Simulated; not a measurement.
**Choice of functional: LiPd**

```
Li Pd
1.0
     2.76700    0.00000    0.00000
    -1.38350    2.39629    0.00000
     0.00000    0.00000    4.14900
Li Pd
1 1
Direct
  0.66667 0.33333 0.00000
  0.00000 0.00000 0.50000
```

Atom numbers follow the list: Li1, Pd2.

The cell is COD entry 1540314, as deposited and not checked against the literature; nothing was relaxed.

Spin polarisation is left out, and whether a magnetic state lies lower isn't shown here.

One fixed cell is solved with several functionals by all-electron LAPW, scalar-relativistically. A positive pressure means that the functional wants a larger cell.

The runs use a Γ-centred 14×14×8 k mesh, Fermi–Dirac smearing of 0.05 eV, basis error target 0.25 meV/atom, no spin polarisation.

| setting | P (GPa) | lowest level at Γ above −25 eV, from the valence-band top or, without a gap, the Fermi level (eV) |
| --- | --- | --- |
| PBE | 2.32 | -5.90 |
| LDA | ? | -5.97 |
| PBEsol | -1.92 | -5.96 |
| r²SCAN | -0.10 | ? |

**Question.** What belongs in the row "r²SCAN", column "lowest level at Γ above −25 eV, from the valence-band top or, without a gap, the Fermi level (eV)"?

**Answer.** -6.11.

**Question.** What belongs in the row "LDA", column "P (GPa)"?

**Answer.** -5.59.

Run times: 4 timed runs behind this (inputs of 2 atoms) needed 42 to 89 s of wall time each, on one thread of Arm Neoverse N1 or Arm Neoverse V2. Launch command: `dft run input.yaml --threads 1 --pin off --max-ram 2048MiB --backend cpu --events-out ev --progress --plain --runs-dir out`. The hosts were shared with other jobs. The program was a development build.
